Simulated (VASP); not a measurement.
# CsCdF3 (Pm-3m) in VASP: further runs

CsCdF3 is run at these levels: LDA; tasks: single point, relaxation of cell and atoms.

Everything below comes from runs of VASP 6.6.1. Logs are shortened: lines on timing, memory, paths and dates and some standing lists are left out, and cuts for length are marked.

**1. The cell of the first run**

It takes space group Pm-3m (No. 221, cubic). The conventional cell has a = 4.380 Å, b = 4.380 Å, c = 4.380 Å, α = 90.00°, β = 90.00°, γ = 90.00°. Cs (site symmetry m-3m) has 12 F at 3.10 Å and 8 Cd at 3.79 Å within 4.1 Å. Cd (site symmetry m-3m) has 6 F at 2.19 Å within 2.9 Å. Within 2.9 Å of F (site symmetry 4/mmm) lie 2 Cd at 2.19 Å.

**2. Single point, LDA**

File INCAR:

```
SYSTEM = CsCdF3
  PREC = Accurate
  ENCUT = 520
  EDIFF = 1E-6
  ISMEAR = 0
  SIGMA = 0.02
  LREAL = .FALSE.
  LASPH = .TRUE.
  NELM = 100
  ALGO = Fast
  ISIF = 2
  LWAVE = .FALSE.
  LCHARG = .TRUE.
  GGA = CA
  LELF = .TRUE.
  LVHAR = .TRUE.
  NBANDS = 29
```

File KPOINTS:

```
regular mesh
0
G
  6 6 6
  0 0 0
```

File POSCAR:

```
CsCdF3
1.0
    4.3799167238      0.0000000000      0.0000000000
    0.0000000000      4.3799167238      0.0000000000
    0.0000000000      0.0000000000      4.3799167238
Cs Cd F
1 1 3
Direct
    0.0000000000      0.0000000000      0.0000000000
    0.5000000000      0.5000000000      0.5000000000
    0.0000000000      0.5000000000      0.5000000000
    0.5000000000      0.0000000000      0.5000000000
    0.5000000000      0.5000000000      0.0000000000
```

Potentials or basis: VASP PAW LDA potentials, release 64 (Cs_sv, Cd, F).

The run is started by

```console
> cat potpaw_LDA.64/Cs_sv/POTCAR potpaw_LDA.64/Cd/POTCAR potpaw_LDA.64/F/POTCAR > POTCAR
> mpirun -np 1 vasp_std > vasp.out
```

OUTCAR:

```text
SYSTEM = CsCdF3
   PREC = Accurate
   ENCUT = 520
   EDIFF = 1E-6
   ISMEAR = 0
   LREAL = .FALSE.
   LASPH = .TRUE.
   NELM = 100
   ISIF = 2
   GGA = CA

 ion  position               nearest neighbor table
   1  0.000  0.000  0.000-
   2  0.500  0.500  0.500-   3 2.19   4 2.19   5 2.19   5 2.19   4 2.19   3 2.19
   3  0.000  0.500  0.500-   2 2.19   2 2.19
   4  0.500  0.000  0.500-   2 2.19   2 2.19
   5  0.500  0.500  0.000-   2 2.19   2 2.19

  LATTYP: Found a simple cubic cell.
 ALAT       =     4.3799167238

  Lattice vectors:

 A1 = (   4.3799167238,   0.0000000000,   0.0000000000)
 A2 = (   0.0000000000,   4.3799167238,   0.0000000000)
 A3 = (   0.0000000000,   0.0000000000,   4.3799167238)

Analysis of symmetry for initial positions (statically):
=====================================================================
 Subroutine PRICEL returns:
 Original cell was already a primitive cell.

 Routine SETGRP: Setting up the symmetry group for a
 simple cubic supercell.

 Subroutine GETGRP returns: Found 48 space group operations
 (whereof 48 operations were pure point group operations)
 out of a pool of 48 trial point group operations.

The static configuration has the point symmetry O_h .

Analysis of symmetry for dynamics (positions and initial velocities):
=====================================================================
 Subroutine PRICEL returns:
 Original cell was already a primitive cell.

 Routine SETGRP: Setting up the symmetry group for a
 simple cubic supercell.

 Subroutine GETGRP returns: Found 48 space group operations
 (whereof 48 operations were pure point group operations)
 out of a pool of 48 trial point group operations.

The dynamic configuration has the point symmetry O_h .

 Subroutine INISYM returns: Found 48 space group operations
 (whereof 48 operations are pure point group operations),
 and found     1 'primitive' translations

----------------------------------------------------------------------------------------

                                     Primitive cell

  volume of cell :      84.0229

  direct lattice vectors                    reciprocal lattice vectors
     4.379916724  0.000000000  0.000000000     0.228314843  0.000000000  0.000000000
     0.000000000  4.379916724  0.000000000     0.000000000  0.228314843  0.000000000
     0.000000000  0.000000000  4.379916724     0.000000000  0.000000000  0.228314843
[... 85 lines left out ...]
   EDIFF  = 0.1E-05   stopping-criterion for ELM
   LREAL  =      F    real-space projection
   EDIFFG = 0.1E-04   stopping-criterion for IOM
   NSW    =      0    number of steps for IOM
   IBRION =     -1    ionic relax: 0-MD 1-quasi-New 2-CG
   NFREE  =      0    steps in history (QN), initial steepest desc. (CG)
   ISIF   =      2    stress and relaxation
   ISYM   =      2    0-nonsym 1-usesym 2-fastsym
   POTIM  = 0.5000    time-step for ionic-motion
   TEBEG  =    0.0;   TEEND  =   0.0 temperature during run
   PSTRESS=    0.0 pullay stress
   NELECT =      42.0000    total number of electrons
   NUPDOWN=      -1.0000    fix difference up-down
   EMIN   =  10.00;   EMAX   =-10.00  energy-range for DOS
   EFERMI =   0.00;   METHOD = LEGACY
   ISMEAR =     0;   SIGMA  =   0.02  broadening in eV -4-tet -1-fermi 0-gaus
   EFERMI_NEDOS =   21; number of points for ismear=-14 and -15
   IALGO  =     68    algorithm
   IMIX   =      4    mixing-type and parameters
     AMIX     =   0.40;   BMIX     =  1.00
     AMIX_MAG =   1.60;   BMIX_MAG =  1.00
  volume/ion in A,a.u.               =      16.80       113.40
  Fermi-wavevector in a.u.,A,eV,Ry     =   1.299248  2.455223 22.967253  1.688046
  Thomas-Fermi vector in A             =   2.430524
   LORBIT       =      0    0 simple, 1 ext, 2 COOP (PROOUT), +10 PAW based schemes
   GGA     = CA    functional components
   LHFCALC =     F    Hartree Fock is set to
   AEXX    =    0.0000 exact exchange contribution
   IVDW    =     0    specifies the selected vdW correction
   LEPSILON=     F    determine dielectric tensor
   LRPA    =     F    only Hartree local field effects (RPA)
 non-spin polarized calculation
 RMM-DIIS sequential band-by-band and
 Gauss-broadening in eV      SIGMA  =   0.02
  energy-cutoff  :      520.00
  volume of cell :       84.02
 maximum number of plane-waves:      2301
 NGX is ok and might be reduce to    36
   NGX = 17   NGY = 17   NGZ = 17

 number of electron      41.9999947 magnetization

 Free energy of the ion-electron system (eV)
  ---------------------------------------------------
  ext. energy  EPLUGINS =         0.00000000
  ---------------------------------------------------
  free energy    TOTEN  =       -21.90650302 eV

  energy without entropy =      -21.90650302  energy(sigma->0) =      -21.90650302

 E-fermi :  -0.5456     XC(G=0): -10.3763

 val. band max:       -0.6417130735   @ k =   0.5000   0.5000   0.5000
 cond. band min:       2.5573261451   @ k =   0.0000   0.0000   0.0000
 fundamental gap:      3.1990392186
 Fermi energy:        -0.5456444577

 k-point     1 :       0.0000    0.0000    0.0000
  band No.  band energies     occupation
      1     -21.3795      2.00000
      2     -20.9298      2.00000
      3     -20.9298      2.00000
      4     -18.6673      2.00000
      5      -6.0351      2.00000
      6      -6.0351      2.00000
[... 629 lines left out ...]
     28      12.4009      0.00000
     29      12.7231      0.00000

------------------------ aborting loop because EDIFF is reached ----------------------------------------

  FORCE on cell =-STRESS in cart. coord.  units (eV):
  Direction    XX          YY          ZZ          XY          YZ          ZX
  --------------------------------------------------------------------------------------
  -------------------------------------------------------------------------------------
  Total        0.3849693      0.3849693      0.3849693      0.0000000      0.0000000      0.0000000
  in kB        7.3407280      7.3407280      7.3407280      0.0000000      0.0000000      0.0000000
  external PRESSURE =       7.3407280 kB  Pullay stress =       0.0000000 kB

 VOLUME and BASIS-vectors are now :
 -----------------------------------------------------------------------------
  energy-cutoff  :      520.00
  volume of cell :       84.02
      direct lattice vectors                 reciprocal lattice vectors
     4.379916724  0.000000000  0.000000000     0.228314843  0.000000000  0.000000000
     0.000000000  4.379916724  0.000000000     0.000000000  0.228314843  0.000000000
     0.000000000  0.000000000  4.379916724     0.000000000  0.000000000  0.228314843

 POSITION                                       TOTAL-FORCE (eV/Angst)
 -----------------------------------------------------------------------------------
      0.00000      0.00000      0.00000         0.000000      0.000000      0.000000
      2.18996      2.18996      2.18996         0.000000      0.000000      0.000000
      0.00000      2.18996      2.18996         0.000000      0.000000      0.000000
      2.18996      0.00000      2.18996         0.000000      0.000000      0.000000
      2.18996      2.18996      0.00000         0.000000      0.000000      0.000000
 -----------------------------------------------------------------------------------
    total drift:                                0.000000      0.000000      0.000000

  FREE ENERGIE OF THE ION-ELECTRON SYSTEM (eV)
  ---------------------------------------------------
  free  energy   TOTEN  =       -21.9065030204 eV

  energy  without entropy=      -21.9065030204  energy(sigma->0) =      -21.90650302
```

OSZICAR:

```text
N       E                     dE             d eps       ncg     rms          rms(c)
DAV:   1     0.320495086498E+03    0.32050E+03   -0.23409E+04  1160   0.141E+03
DAV:   2    -0.525742034503E+01   -0.32575E+03   -0.31400E+03  1370   0.345E+02
DAV:   3    -0.243225229540E+02   -0.19065E+02   -0.18997E+02  1369   0.876E+01
DAV:   4    -0.244530982027E+02   -0.13058E+00   -0.13054E+00  1255   0.801E+00
DAV:   5    -0.244537664567E+02   -0.66825E-03   -0.66823E-03  1393   0.548E-01    0.129E+01
RMM:   6    -0.220419204109E+02    0.24118E+01   -0.79974E+00  1202   0.147E+01    0.110E+01
RMM:   7    -0.219663452943E+02    0.75575E-01   -0.45751E-01  1310   0.387E+00    0.513E+00
RMM:   8    -0.219099970444E+02    0.56348E-01   -0.12378E-01  1299   0.226E+00    0.198E+00
RMM:   9    -0.219064231205E+02    0.35739E-02   -0.18487E-02  1343   0.984E-01    0.190E-01
RMM:  10    -0.219066896090E+02   -0.26649E-03   -0.77683E-03  1400   0.411E-01    0.232E-01
RMM:  11    -0.219064972301E+02    0.19238E-03   -0.14112E-03  1318   0.236E-01    0.415E-02
RMM:  12    -0.219065016281E+02   -0.43980E-05   -0.13313E-04  1392   0.655E-02    0.121E-02
RMM:  13    -0.219065025319E+02   -0.90381E-06   -0.38479E-05  1216   0.227E-02    0.602E-03
RMM:  14    -0.219065030204E+02   -0.48852E-06   -0.61609E-06  1030   0.112E-02
   1 F= -.21906503E+02 E0= -.21906503E+02  d E =-.564348E-13
```

stdout:

```text
POSCAR found type information on POSCAR CsCdF
 POSCAR found :  3 types and       5 ions
 scaLAPACK will be used
 LDA part: xc-table for (Slater(with rela. corr.)+CA(PZ))
 , standard interpolation
 POSCAR, INCAR and KPOINTS ok, starting setup
 FFT: planning ... GRIDC
 FFT: planning ... GRID_SOFT
 FFT: planning ... GRID
 WAVECAR not read
 entering main loop
```

Run time: 35 s. Hardware: 1 thread of Intel Xeon Platinum 8488C (Sapphire Rapids), shared host; peak memory 0.2 GiB.

What came out:

```yaml
Free_energy: -21.9065 eV
Pressure: 0.7 GPa
Band_gap_on_the_k_mesh: 3.20 eV (least direct gap 4.62 eV)
```

Caveat: spin-orbit coupling is left out, which moves the levels of the heavy elements. A k mesh can miss the band edges.

**3. Relaxation of cell and atoms, LDA**

This run uses another cell than the first one, of 18.88 Å³/atom.

File INCAR:

```
SYSTEM = CsCdF3
PREC = Accurate ; ENCUT = 600
EDIFF = 1E-7 ; ISMEAR = 0
SIGMA = 0.02 ; LREAL = .False.
LASPH = .True. ; NELM = 100
ALGO = Fast ; ISIF = 3
LWAVE = .False. ; LCHARG = .False.
GGA = CA ; IBRION = 2
NSW = 70 ; EDIFFG = -0.005
```

File KPOINTS:

```
regular mesh
0
Gamma
  6 6 6
  0 0 0
```

POSCAR: that of step 2 with these lines changed.

```diff
@@ -2,5 +2,5 @@
 1.0
-    4.3799167238      0.0000000000      0.0000000000
-    0.0000000000      4.3799167238      0.0000000000
-    0.0000000000      0.0000000000      4.3799167238
+    4.5531597450      0.0000000000      0.0000000000
+    0.0000000000      4.5531597450      0.0000000000
+    0.0000000000      0.0000000000      4.5531597450
 Cs Cd F
```

Potentials or basis: VASP PAW LDA potentials, release 64 (Cs_sv, Cd, F).

The run is started by

```console
> cat potpaw_LDA.64/Cs_sv/POTCAR potpaw_LDA.64/Cd/POTCAR potpaw_LDA.64/F/POTCAR > POTCAR
> mpirun -np 1 vasp_std > vasp.out
```

It took 80 s on 1 thread of Intel Xeon Platinum 8488C (Sapphire Rapids), shared host; peak memory 0.22 GiB.

Results (log left out):

| Quantity | Value |
| --- | --- |
| Free energy | -21.9359 eV |
| Relaxed volume | 16.92 Å³/atom |
| Relaxed cell | a = 4.390 Å, b = 4.390 Å, c = 4.390 Å, α = 90.00°, β = 90.00°, γ = 90.00° |
| Space group after relaxing (to 0.1 Å) | Pm-3m (No. 221) |
| Energy gained by relaxing | 43.1 meV/atom |
| Ionic steps | 2 |
| Pressure after relaxing | 0.0 GPa |
| Band gap on the k mesh | 3.19 eV (least direct gap 4.58 eV) |

The path:
| step | energy change (eV) | largest force (eV/Å) | pressure (GPa) | volume (Å³) |
| --- | --- | --- | --- | --- |
| 1 | 0.0000 | 0.0000 | -6.31 | 94.39 |
| 2 | -0.2157 | 0.0000 | 0.03 | 84.59 |

Final structure:
```
Cs Cd F
1.0
     4.38976    0.00000    0.00000
     0.00000    4.38976    0.00000
     0.00000    0.00000    4.38976
Cs Cd F
1 1 3
Direct
  0.00000 0.00000 0.00000
  0.50000 0.50000 0.50000
  0.00000 0.50000 0.50000
  0.50000 0.00000 0.50000
  0.50000 0.50000 0.00000
```

Levels at points of the mesh, in eV from the valence-band top:
```tsv
k point	band 17	band 18	band 19	band 20	band 21	band 22	band 23	band 24	band 25
(0.00, 0.00, 0.00)	-1.86	-1.86	-1.39	-1.39	-1.39	3.19	7.09	7.09	9.76
(0.50, 0.00, 0.00)	-1.88	-1.88	-1.70	-1.42	-1.42	5.84	7.33	8.03	9.61
(0.50, 0.50, 0.00)	-1.74	-1.54	-1.54	-1.43	0.00	6.45	8.81	9.66	9.66
(0.50, 0.50, 0.50)	-1.19	-1.19	-1.19	0.00	0.00	6.87	6.87	6.87	8.53
```

Caveat: spin-orbit coupling is left out, which moves the levels of the heavy elements. A k mesh can miss the band edges.
